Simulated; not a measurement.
**How the field gradients follow the size of the cell in Ta5Si3**

Reference cell: an entry of the Crystallography Open Database (COD) whose atoms were relaxed with PBE, the cell held.

```cif
data_Ta5Si3
_symmetry_space_group_name_H-M 'I4/mcm'
_symmetry_Int_Tables_number 140
_cell_length_a 6.5170
_cell_length_b 6.5170
_cell_length_c 11.8730
_cell_angle_alpha 90.000
_cell_angle_beta 90.000
_cell_angle_gamma 90.000
loop_
_atom_site_label
_atom_site_type_symbol
_atom_site_symmetry_multiplicity
_atom_site_Wyckoff_symbol
_atom_site_fract_x
_atom_site_fract_y
_atom_site_fract_z
Ta1 Ta 16 l 0.1646 0.6646 0.1503
Ta9 Ta 4 c 0.0000 0.0000 0.0000
Si11 Si 4 a 0.0000 0.0000 0.2500
Si13 Si 8 h 0.8699 0.3699 0.5000
```

One atom of each set is listed; the run and its k-mesh use a cell of 16 atoms with edges of 7.52, 7.52, 7.52 Å.

Level of theory: DFT, PBE, plane waves and PAW, scalar-relativistic, 420 eV cutoff, Γ-centred 8×8×8 k-points, Fermi–Dirac smearing 0.05 eV.

The cell is scaled uniformly, and the ions relax again at each size.

| V/V₀ | Ta1 V_zz (η) | Ta9 V_zz (η) | Si11 V_zz (η) | Si13 V_zz (η) |
| --- | --- | --- | --- | --- |
| 0.94 | -9.08 (0.80) | 13.29 (0.00) | 1.97 (0.00) | 2.34 (0.71) |
| 0.96 | ? | ? | ? | ? |
| 0.98 | -9.23 (0.77) | 12.80 (0.00) | 1.96 (0.00) | 2.30 (0.69) |
| 1.00 | -9.27 (0.76) | 12.54 (0.00) | 1.95 (0.00) | 2.27 (0.67) |
| 1.02 | -9.29 (0.75) | 12.28 (0.00) | 1.94 (0.00) | 2.25 (0.66) |
| 1.04 | -9.29 (0.75) | 12.02 (0.00) | 1.93 (0.00) | 2.23 (0.65) |
| 1.06 | -9.27 (0.74) | 11.75 (0.00) | 1.91 (0.00) | 2.21 (0.64) |

(1) Fill in the row for V/V₀ = 0.96 (V_zz in 10²¹ V/m²).

With no gap above 0.1 eV, as in a metal, the gradients converge slowly in k; expect changes of a tenth or more on a denser mesh. Without spin–orbit coupling the gradients at and beside Ta can be off by some per cent, at some sites by more. With these PAW files V_zz is typically within 2 to 3 % of all-electron values, but misses above 10 % occur on Ta.

Answers

(1) Ta1: -9.16 (0.79), Ta9: 13.05 (0.00), Si11: 1.97 (0.00), Si13: 2.32 (0.70). Worked for Ta9: a power law through the other 6 rows, |V_zz| = 12.51 × (V/V₀)^-1.02, gives 13.05 at V/V₀ = 0.96, against 13.05 from the run (-0.0 %). Logarithmic slopes d ln|V_zz|/d ln V over the series, for the sites that change steadily: Ta9 -1.0, Si11 -0.3, Si13 -0.5. Point charges on a uniformly scaled lattice would give −1; atoms that shift within the cell as it changes, and charge that moves in the bonds, make the difference.

Cost: 7 timed runs behind this (inputs of 16 atoms) took 45 to 88 s of wall time each (median 54 s), on 4 threads of Intel Xeon Platinum 8488C (Sapphire Rapids). Launch command: `dft run input.yaml --threads 4 --pin off --max-ram 8192MiB --backend cpu --events-out ev --progress --plain --runs-dir out`. The hosts were shared, and the program was a development build.
